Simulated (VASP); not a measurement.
A run of VASP 6.6.1:

File INCAR:

```
PREC = Accurate ; ENCUT = 520
EDIFF = 1E-7 ; ISMEAR = 0
SIGMA = 0.1 ; LREAL = False
LASPH = True ; NELM = 100
ALGO = Normal ; ISIF = 2
LWAVE = False ; LCHARG = True
GGA = PS ; LELF = True
LVHAR = True ; NBANDS = 24
```

File KPOINTS:

```
Automatic mesh
0
Gamma
  6 6 4
```

File POSCAR:

```
BaO
1.0
    3.8186334614      0.0000000000      0.0000000000
   -1.9093167307      3.3070335853      0.0000000000
    0.0000000000      0.0000000000      6.6541991900
Ba O
2 2
Direct
    0.3333333300      0.6666666700      0.2500000000
    0.6666666700      0.3333333300      0.7500000000
    0.0000000000      0.0000000000      0.5000000000
    0.0000000000      0.0000000000      0.0000000000
```

Potentials or basis: VASP PAW PBE potentials, release 64 (Ba_sv, O).

Command:

```sh
$ cat potpaw_PBE.64/Ba_sv/POTCAR potpaw_PBE.64/O/POTCAR > POTCAR
$ mpirun -np 1 vasp_std > vasp.out
```

Hardware: 1 thread of Intel(R) Xeon(R) 6975P-C (Granite Rapids), with other jobs on the host.

Estimate the wall time of this run.

Run time: 19 s on 1 thread of Intel(R) Xeon(R) 6975P-C (Granite Rapids), on a shared host, peak memory 0.2 GiB. Counts: scf iterations 15, k points 21.
